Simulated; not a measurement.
Te2Pd (Merenskyite): equation of state with PBEsol

Te2Pd (Merenskyite):

```
Te Pd
1.0
     4.03650    0.00000    0.00000
    -2.01825    3.49571    0.00000
     0.00000    0.00000    5.12620
Te Pd
2 1
Direct
  0.66667 0.33333 0.75000
  0.33333 0.66667 0.25000
  0.00000 0.00000 0.00000
```

* Program: an electronic-structure code
* Task: equation of state
* Functional: PBEsol
* Potentials or basis: built-in PAW
* Cutoff: 420 eV
* Density cutoff: 1680 eV
* k mesh: 8 × 8 × 5
* Occupations: fermi-dirac, width 0.05 eV
* Spin: no spin polarisation

The equilibrium volume is 24.72 Å³/atom, the bulk modulus at fixed shape and positions is 92 GPa and the pressure derivative of the bulk modulus is 4.9.

Energy against volume, from the lowest point:
| volume (Å³/atom) | energy (meV/atom) |
| --- | --- |
| 22.664 | 58.10 |
| 23.147 | 32.59 |
| 23.629 | 14.96 |
| 24.111 | 4.36 |
| 24.593 | 0.00 |
| 25.075 | 1.21 |
| 25.558 | 7.37 |

All runs of the series together: 10 s on 2 threads of Intel(R) Xeon(R) 6975P-C (Granite Rapids), with other jobs on the host.

Caveat: the cell was scaled at fixed shape and fractional positions, which overstates the stiffness of a crystal with free parameters, most of all of layers and chains. Spin-orbit coupling is left out, which matters for the levels of Te.
